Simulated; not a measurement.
# A series in volume scale on Se

Free energy against uniform scaling of the volume at fixed shape and fractions; periodic cell, basis, potentials, k mesh and filling as listed. The results are calculated, by an electronic-structure code.

The cell before it is scaled or strained (space group Im-3m, No. 229):
```
cell vectors (Å)
  -1.4038     1.4038     1.4038
   1.4038    -1.4038     1.4038
   1.4038     1.4038    -1.4038
atoms (fractions of the cell vectors)
Se  0.00000  0.00000  0.00000
```

Settings of every row: functional PBE; dispersion none; potentials PAW; wave cutoff 517.02 eV; density cutoff 2068.1 eV; k mesh 13x13x13; k shift 0x0x0; occupations fermi dirac; smearing width 0.05 eV; spin none; SCF threshold exponent -8.

Limits: coarse k mesh, up to 40 meV an atom off; minimum outside the range.

| row | volume scale | V (Å³/atom) | energy above lowest point (meV/atom) |
| --- | --- | --- | --- |
| 1 | 0.94 | 10.402 | ? |
| 2 | 0.96 | 10.623 | 1141.5 |
| 3 | 0.98 | 10.844 | 877.2 |
| 4 | 1 | 11.066 | 632.5 |
| 5 | 1.02 | 11.287 | 405.6 |
| 6 | 1.04 | 11.508 | 195.1 |
| 7 | 1.06 | 11.73 | 0 |

Question: what energy above lowest point should row 1 give?

Worked fit of energy above lowest point. Take u = (V_r/V)^(2/3) − 1 with V_r = 11.177 Å³ an atom, which is twice the finite (Eulerian) strain; such expansions in the strain, on which the Birch-Murnaghan equation of state is built, carry the rest volume and the bulk modulus. The shown rows have u = 0.03447, 0.02037, 0.00668, -0.00651, -0.01927, -0.03168. Least squares give energy above lowest point = 516.13 + 17178.6 × u + 27861 × u² meV/atom; a straight line predicts inner rows, each left out in turn, worse (root mean square 12 against 0.5 meV/atom). The rows lie off it by 0.1, -0.4, 0.4, 0.1, -0.3, 0.1. The withheld row has u = 0.04907, so the fit gives 516.13 + 17178.6 × (0.04907) + 27861 × (0.04907)² = 1426.2 meV/atom.

The calculation gave 1426.4 meV/atom. The fit lies 0.2 meV/atom (0.014 % of the column's range) below it; its largest miss of a shown row is 0.4 meV/atom. This row lies beyond the range of the fit.

Cost: 7 timed runs behind this took 0.45 to 0.68 s of wall time each (median 0.48 s), on one thread of Intel Xeon 6975P-C (Granite Rapids). The hosts were shared, and the program was a development build.
